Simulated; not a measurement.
Crystal: NiS2 (Vaesite).

```
CELL_PARAMETERS angstrom
5.68730 0.00000 0.00000
0.00000 5.68730 0.00000
0.00000 0.00000 5.68730
ATOMIC_POSITIONS crystal
Ni 0.00000 0.50000 0.50000
Ni 0.50000 0.50000 0.00000
Ni 0.50000 0.00000 0.50000
Ni 0.00000 0.00000 0.00000
S 0.39550 0.10450 0.89550
S 0.10450 0.89550 0.39550
S 0.89550 0.39550 0.10450
S 0.60450 0.60450 0.60450
S 0.60450 0.89550 0.10450
S 0.89550 0.10450 0.60450
S 0.10450 0.60450 0.89550
S 0.39550 0.39550 0.39550
```

Alike in all runs: program unnamed; functional PBEsol; potentials or basis built-in PAW; cutoff 420 eV (not typed: the program's choice for these potentials); k mesh 4 × 4 × 4; occupations fermi-dirac, width 0.05 eV.

Starts and where they ended:

| start | free energy over the lowest (meV/atom) | net moment (μB) | site or absolute moments (μB) | gap |
| --- | --- | --- | --- | --- |
| collinear spin, ferromagnetic start of up to 1 μB; fixed moment 4 | 14.9 | 4.00 | Ni +0.71; S +0.09 | - |
| collinear spin, ferromagnetic start of up to 0.25 μB; fixed moment 1 | 0.0 | 1.00 | Ni +0.18; S +0.02 | - |
| collinear spin, program default start; fixed moment 0 | 0.3 | 0.00 | - | - |
| collinear spin, ferromagnetic start of up to 2 μB; fixed moment 8 | 106.0 | 8.00 | Ni +1.29; S +0.21 | - |
| collinear spin, ferromagnetic start of up to 1.25 μB; fixed moment 5 | 28.9 | 5.00 | Ni +0.87; S +0.11 | - |
| collinear spin, ferromagnetic start of up to 0.75 μB; fixed moment 3 | 5.4 | 3.00 | Ni +0.54; S +0.06 | - |
| collinear spin, ferromagnetic start of up to 1.5 μB; fixed moment 6 | 45.7 | 6.00 | Ni +1.02; S +0.14 | - |
| collinear spin, ferromagnetic start of up to 0.5 μB; fixed moment 2 | 0.7 | 2.00 | Ni +0.36; S +0.04 | - |

All polarised runs hold their moment fixed, so the table maps the energy against it. A still lower state may exist.

Caveats: the total moment is fixed, so each spin has its own Fermi level.

Cost: 8 timed runs behind this (PBEsol single point; inputs of 12 atoms) took 4.3 to 8.2 s of wall time each (median 7.5 s), on 4 threads of Arm Neoverse V1. Launch command: `dft run input.yaml --threads 4 --pin off --max-ram 11264MiB --backend cpu --events-out ev --progress --plain --runs-dir out`. The hosts were shared, and the program was a development build.
